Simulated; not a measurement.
**Mg3Si under changes of volume**

One of the cells (20.050 Å³/atom); the others are scaled copies at fixed shape and fractional positions:

```
CELL_PARAMETERS angstrom
3.12725 0.00000 0.00000
0.00000 4.93519 0.00000
0.00000 0.00000 5.19634
ATOMIC_POSITIONS crystal
Si 0.50000 0.00000 0.16437
Mg 0.50000 0.50000 0.84138
Mg 0.00000 0.50000 0.32648
Mg 0.00000 0.00000 0.66778
```

The cell comes from a database or a generator and needn't be the stable form of this composition.

```yaml
Program: an electronic-structure code
Functional: PBE
Potentials_or_basis: built-in PAW
Cutoff: "420 eV (not typed: the program's choice for these potentials)"
k_mesh: 9 × 6 × 5
Occupations: fermi-dirac, width 0.05 eV
Spin: no spin polarisation
```

| volume (Å³/atom) | energy over the lowest point (meV/atom) | pressure (GPa) | largest force (eV/Å) |
| --- | --- | --- | --- |
| 18.847 | ? | ? | ? |
| 19.248 | 4.29 | 1.9 | 0.031 |
| 19.649 | 0.91 | 0.9 | 0.032 |
| 20.050 | 0.00 | -0.1 | 0.033 |
| 20.451 | 1.32 | -0.9 | 0.034 |
| 20.852 | 4.65 | -1.7 | 0.035 |
| 21.252 | 9.79 | -2.4 | 0.038 |

Q: What does the run at 18.847 Å³/atom give?

A: Energy over the lowest point 10.42 meV/atom; pressure 3.1 GPa; largest force 0.039 eV/Å.

Worked out: A Birch-Murnaghan fit of order 3 (a polynomial in V^(-2/3)) to the other rows has its minimum at 20.01 Å³/atom with B0 = V·E''(V) = 45 GPa and B' = 4.1 at fixed shape and positions, which overstates the stiffness. It gives 10.40 meV/atom at 18.847 Å³/atom, against the run's 10.42, and -dE/dV = 3.0 GPa, against 3.1.

Energies are extrapolated to zero smearing.

Timing: 7 timed runs behind this (PBE single point; inputs of 4 atoms) took 2.5 to 3.6 s of wall time each (median 2.7 s), on 2 threads of AMD EPYC 7R43 (Zen 3). Launch command: `dft run input.yaml --threads 2 --pin off --max-ram 5120MiB --backend cpu --events-out ev --progress --plain --runs-dir out`. The hosts were shared, and the program was a development build.
